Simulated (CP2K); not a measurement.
Runs of CP2K 2026.2 on Si. The typed cell holds 1 atom: a = 2.663 Å, b = 2.615 Å, c = 2.488 Å, α = 88.18°, β = 90.31°, γ = 122.18°. This isn't the form of Si at room conditions, which is diamond.

```tsv
level	cutoff of the non-local correlation (Ry)	gap on the mesh (eV)	pressure (GPa)
PBEsol	-	none	1.9
BEEF-vdW	300	none	(b)
HLE17	-	none	-12.5
optB88-vdW	300	none	(a)
LDA	-	none	2.4
PW91	-	none	3.6
```

Alike in all rows: task single point; potentials or basis POTENTIAL_UZH Si GTH-PBE-q4; TZVP-MOLOPT-PBE-GTH basis; no spin polarisation; cell as given; k mesh 12 × 12 × 11; smearing fermi-dirac 0.05 eV.

Estimate the missing entries.

(a) 6.0; (b) 0.8.

Caveats: the potentials were made for another functional, which shifts forces and pressure; the basis of atomic orbitals isn't converged, which shifts pressures, moduli and gaps; the potentials were made for a functional far from this one (some runs).

A gap of «none» marks a metal or a gap under the smearing width.

Runs at the PBE level aren't shown here.

Wall time of the runs: LDA single point, 54 s; PBEsol single point, 55 s; BEEF-vdW single point, 60 s; optB88-vdW single point, 60 s; PW91 single point, 60 s; HLE17 single point, 85 s. They ran on one thread of Arm Neoverse V2. The times give a sense of scale, and aren't a controlled comparison. The hosts were shared with other jobs.
